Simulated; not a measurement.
# How much do the gradients of VOF3 depend on the method?

Cell: a computed structure from the Materials Project (it need not be an observed phase).

```
CELL_PARAMETERS angstrom
5.29217 0.00000 0.00000
0.10474 5.49852 0.00000
0.01210 0.19240 9.32850
ATOMIC_POSITIONS crystal
V 0.56826 0.77055 0.25046
V 0.00000 0.50000 0.50000
V 0.43174 0.22945 0.74954
V 0.00000 0.00000 0.00000
O 0.72220 0.94771 0.12529
O 0.80166 0.69856 0.37219
O 0.19834 0.30144 0.62781
O 0.27780 0.05229 0.87471
F 0.60941 0.00785 0.65605
F 0.20233 0.80678 0.11896
F 0.08621 0.76125 0.59645
F 0.91742 0.73925 0.90256
F 0.27951 0.53894 0.38380
F 0.44133 0.50697 0.84020
F 0.55867 0.49303 0.15980
F 0.72049 0.46106 0.61620
F 0.08258 0.26075 0.09744
F 0.91379 0.23875 0.40355
F 0.79767 0.19322 0.88104
F 0.39059 0.99215 0.34395
```

Atoms are numbered from 1 in the order listed; like atoms form one site, named after its first atom.

First run. The numbers come from a DFT calculation (PBE, plane waves and PAW, scalar-relativistic, 420 eV cutoff, Γ-centred 4×4×3 k-points, Fermi–Dirac smearing 0.02 eV).

```
site  atom  V_zz (10²¹ V/m²)     η
  V1     1             -7.12  0.61
  V2     2             -6.26  0.12
  V4     4             -6.57  0.16
  O5     5              3.83  0.64
  O6     6              3.78  0.70
  F9     9              8.59  0.13
 F10    10             10.30  0.39
 F11    11              4.62  0.34
 F12    12              4.29  0.18
 F13    13             10.39  0.36
 F14    14              8.23  0.17
```

Second run. The same atoms and settings, except that the functional is r2SCAN and the cutoff is 500 eV.

Question: Given the first result, estimate the second.

Answer: 

```
site  atom   V_zz     η  change of V_zz
  V1     1  -7.28  0.57           -0.16
  V2     2  -6.33  0.13           -0.07
  V4     4  -6.64  0.15           -0.07
  O5     5   4.26  0.60           +0.43
  O6     6   4.20  0.65           +0.42
  F9     9   9.24  0.12           +0.65
 F10    10  10.77  0.38           +0.47
 F11    11   5.27  0.27           +0.65
 F12    12   4.94  0.11           +0.65
 F13    13  10.91  0.33           +0.52
 F14    14   8.93  0.15           +0.70
```

The largest change of V_zz is on F14, from 8.23 to 8.93. In per cent, |V_zz| changes by +1 to +2 on V, +11 on O, +5 to +15 on F (all sites that start above 0.5).

For the first run: The largest force is 0.8 eV/Å, so the atoms aren't at the calculated equilibrium and relaxing them would move these values.
For the second run: At this cell the r2SCAN pressure is -8 GPa, so with r2SCAN the cell would shrink if it were relaxed. The entry's cell may itself be off. The largest force is 1.2 eV/Å, so the atoms aren't at the calculated equilibrium and relaxing them would move these values.

Timing: of two timed runs behind this (inputs of 20 atoms), the shorter needed 36 s of wall time and the longer 73 s, on one thread of Intel Xeon 6975P-C (Granite Rapids). Launch command: `dft run input.yaml --threads 1 --pin off --max-ram 2560MiB --backend cpu --events-out ev --progress --plain --runs-dir out`. The hosts were shared, so the times are rough. The program was a development build.
